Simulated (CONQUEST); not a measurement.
**HfN under changes of volume**

One of the cells (11.712 Å³/atom); the others are scaled copies at fixed shape and fractional positions:

```
CELL_PARAMETERS angstrom
3.21160 0.00000 0.00000
0.00000 3.21160 0.00000
0.00000 0.00000 4.54188
ATOMIC_POSITIONS crystal
Hf 0.00000 0.00000 0.00000
Hf 0.50000 0.50000 0.50000
N 0.00000 0.00000 0.50000
N 0.50000 0.50000 0.00000
```

```yaml
Program: CONQUEST 1.3
Functional: PBEsol
Potentials_or_basis: PseudoDojo NC PBEsol, DZP, grid of 36 × 36 × 48 points
k_mesh: 8 × 8 × 6
Occupations: fermi-dirac, width 0.05 eV
Spin: no spin polarisation
```

```csv
volume (Å³/atom),energy over the lowest point (meV/atom),pressure (GPa)
10.793,27.35,18.8
11.023,5.44,11.8
11.712,0.00,-6.9
11.941,?,?
12.171,33.64,-16.0
```

**Question.** What does the run at 11.941 Å³/atom give?

**Answer.** Energy over the lowest point 13.59 meV/atom; pressure -11.8 GPa.

Worked out: A Birch-Murnaghan fit of order 2 (a polynomial in V^(-2/3)) to the other rows has its minimum at 11.42 Å³/atom with B0 = V·E''(V) = 292 GPa. It gives 13.32 meV/atom at 11.941 Å³/atom, against the run's 13.59, and -dE/dV = -12.0 GPa, against -11.8.

Energies are extrapolated to zero smearing.

Caveats: the basis of atomic orbitals isn't converged, which shifts pressures, moduli and gaps; the run breaks the cell's symmetry a little (some runs).

Timing: 5 timed runs behind this (PBEsol equation of state) needed 4.8 to 5.2 min of wall time each (median 5 min), on one thread of Intel Xeon Platinum 8259CL (Skylake/Cascade Lake). Launch command: `OMP_NUM_THREADS=1 Conquest`. The hosts were shared with other jobs, which can slow a run.
